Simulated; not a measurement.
## Ga2S3, one structure, two calculations

Cell: a structure deposited in the COD whose atoms were relaxed with PBE, the cell held.

Space group Cc (No. 9); a = 11.1070, b = 6.3950, c = 7.0210 Å, β = 121.17°.

| site | Wyckoff | site symmetry | x | y | z |
| --- | --- | --- | --- | --- | --- |
| Ga1 | 4a | 1 | 0.5415 | 0.9028 | 0.1242 |
| Ga3 | 4a | 1 | 0.2001 | 0.9322 | 0.1158 |
| S5 | 4a | 1 | 0.4923 | 0.5843 | 0.9804 |
| S7 | 4a | 1 | 0.3385 | 0.9012 | 0.5026 |
| S9 | 4a | 1 | 0.6770 | 0.0818 | 0.0098 |

One atom of each set is listed; the run and its k-mesh use a cell of 10 atoms with edges of 6.41, 6.41, 7.02 Å.

First run. Method: Kohn–Sham DFT, PBE, plane waves and PAW, scalar-relativistic, 420 eV cutoff, Γ-centred 8×8×7 k-points, Fermi–Dirac smearing 0.02 eV.

| site | V_zz (10²¹ V/m²) | η |
| --- | --- | --- |
| Ga1 | -5.40 | 0.33 |
| Ga3 | -5.67 | 0.18 |
| S5 | -15.42 | 0.49 |
| S7 | -9.37 | 0.11 |
| S9 | -9.57 | 0.04 |

Second run. The same atoms and settings, except that the functional is r2SCAN and the cutoff is 500 eV.

Q: What does the second run give?

A: 

```json
{"site": "Ga1", "V_zz": "-5.59", "η": "0.33", "change of V_zz": "-0.19"}
{"site": "Ga3", "V_zz": "-5.88", "η": "0.17", "change of V_zz": "-0.21"}
{"site": "S5", "V_zz": "-15.13", "η": "0.50", "change of V_zz": "+0.29"}
{"site": "S7", "V_zz": "-9.30", "η": "0.10", "change of V_zz": "+0.07"}
{"site": "S9", "V_zz": "-9.45", "η": "0.04", "change of V_zz": "+0.12"}
```

The largest change of V_zz is on S5, from -15.42 to -15.13. In per cent, |V_zz| changes by +4 on Ga, -2 to -1 on S (all sites that start above 0.5).

For the second run: The largest force is 0.3 eV/Å, so the atoms aren't at the calculated equilibrium and relaxing them would move these values.

Timing: of two timed runs behind this (inputs of 10 atoms), the shorter needed 63 s of wall time and the longer 95 s, on 4 threads of Intel Xeon Platinum 8488C (Sapphire Rapids). Launch command: `dft run input.yaml --threads 4 --pin off --max-ram 8192MiB --backend cpu --events-out ev --progress --plain --runs-dir out`. The hosts were shared with other jobs. The program was a development build.
